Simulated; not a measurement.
Runs of the program on AlAs. Symmetry: F-43m, No. 216, cubic system. Conventional cell: a = 5.661 Å, b = 5.661 Å, c = 5.661 Å, α = 90.00°, β = 90.00°, γ = 90.00°. As (site symmetry -43m) has 4 Al at 2.45 Å as nearest neighbours. Al (site symmetry -43m) has 4 As at 2.45 Å as nearest neighbours.

```csv
task,level,cell,cutoff (eV),points for each segment of the path,gap on the mesh (eV),pressure (GPa),relaxed volume (Å³/atom)
relaxation of cell and atoms,HF,relaxed,420,-,7.52,0.0,(a)
band structure,HF,as given,420,4,7.49,4.1,-
band structure,HSE03,as given,420,4,1.92,1.4,-
band structure,r2SCAN50,as given,500,4,4.20,(b),-
relaxation of cell and atoms,HSE06,relaxed,420,-,2.11,0.0,23.02
```

Alike in all rows: potentials or basis built-in PAW; no spin polarisation; k mesh 4 × 4 × 4; smearing fermi-dirac 0.05 eV; the mesh is coarse, so values aren't converged.

Estimate the missing entries.

(a) 23.76; (b) -0.9.

Caveats: all runs use coarse meshes; the PAW data sets come from PBE, with cores solved anew for the run's functional, which leaves a small shift of forces and pressure; the thresholds are loose for stress (some runs); the plane-wave basis is chosen anew once the cell has moved, so the energies of steps on either side of that aren't comparable (some runs).

A k mesh can miss the band edges, and the runs leave out spin-orbit coupling on As.

Wall times with 2 atoms in the input: HSE06 cell relaxation, 42 s; HF cell relaxation, 49 s; HSE03 band structure, 2.2 min; HF band structure, 2.2 min; r2SCAN50 band structure, 2.5 min. They ran on 2 threads of Intel Xeon at 2.7 GHz. Each time covers all that its run computed. The hosts were shared, and the program was a development build.
